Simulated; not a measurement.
Runs of the program on LaBiS2O. It takes space group P4/nmm (No. 129, tetragonal). The conventional cell has a = 4.055 Å, b = 4.055 Å, c = 14.173 Å, α = 90.00°, β = 90.00°, γ = 90.00°. Bi (site symmetry 4mm) has 5 S at 2.52 to 2.88 Å as nearest neighbours. Around La (site symmetry 4mm) lie 4 O at 2.38 Å. S (site symmetry 4mm) is surrounded by 1 Bi at 2.52 Å. S (site symmetry 4mm) has 4 Bi at 2.88 Å as nearest neighbours. O (site symmetry -4m2) has 4 La at 2.38 Å as nearest neighbours. The cell is a database's computed one.

```csv
level,cutoff (eV),gap on the mesh (eV),pressure (GPa),relaxed volume (Å³/atom),largest force (eV/Å)
BLYP,420,1.22,0.0,24.93,0.01
RPBE,420,1.24,0.0,24.33,-
revPBE,420,1.20,0.0,(b),-
LDA,420,0.89,0.0,21.73,-
r2SCAN,500,1.33,0.0,23.09,0.01
PBE,420,1.10,0.0,23.42,-
PBEsol,420,0.95,0.0,(a),-
```

Alike in all rows: task relaxation of cell and atoms; potentials or basis built-in PAW; no spin polarisation; cell relaxed; k mesh 7 × 7 × 2; smearing fermi-dirac 0.05 eV.

Task: Estimate the missing entries.

Result: (a) 22.32; (b) 24.05.

Caveats: odd divisions of the mesh miss points on the zone boundary, where band edges often lie, so the gap on the mesh can be too wide; the plane-wave basis is chosen anew once the cell has moved, so the energies of steps on either side of that aren't comparable; spin-orbit coupling is left out, which as a rule narrows the gap of such compounds by several tenths of an eV; the PAW data sets come from PBE, with cores solved anew for the run's functional, which leaves a small shift of forces and pressure (some runs); the magnetic or orbital state may not be the lowest (some runs).

A k mesh can miss the band edges, and the runs leave out spin-orbit coupling on Bi, La.

Wall-clock times with 10 atoms in the input: PBEsol cell relaxation, 34 s; PBE cell relaxation, 37 s; revPBE cell relaxation, 47 s; LDA cell relaxation, 48 s; RPBE cell relaxation, 58 s; r2SCAN cell relaxation, 67 s; BLYP cell relaxation, 68 s. They ran on 4 threads of Arm Neoverse V2. Launch command: `dft run input.yaml --threads 4 --pin off --max-ram 11264MiB --backend cpu --events-out ev --progress --plain --runs-dir out`. This isn't a like-for-like benchmark. The hosts were shared, so the times are rough. The program was a development build.
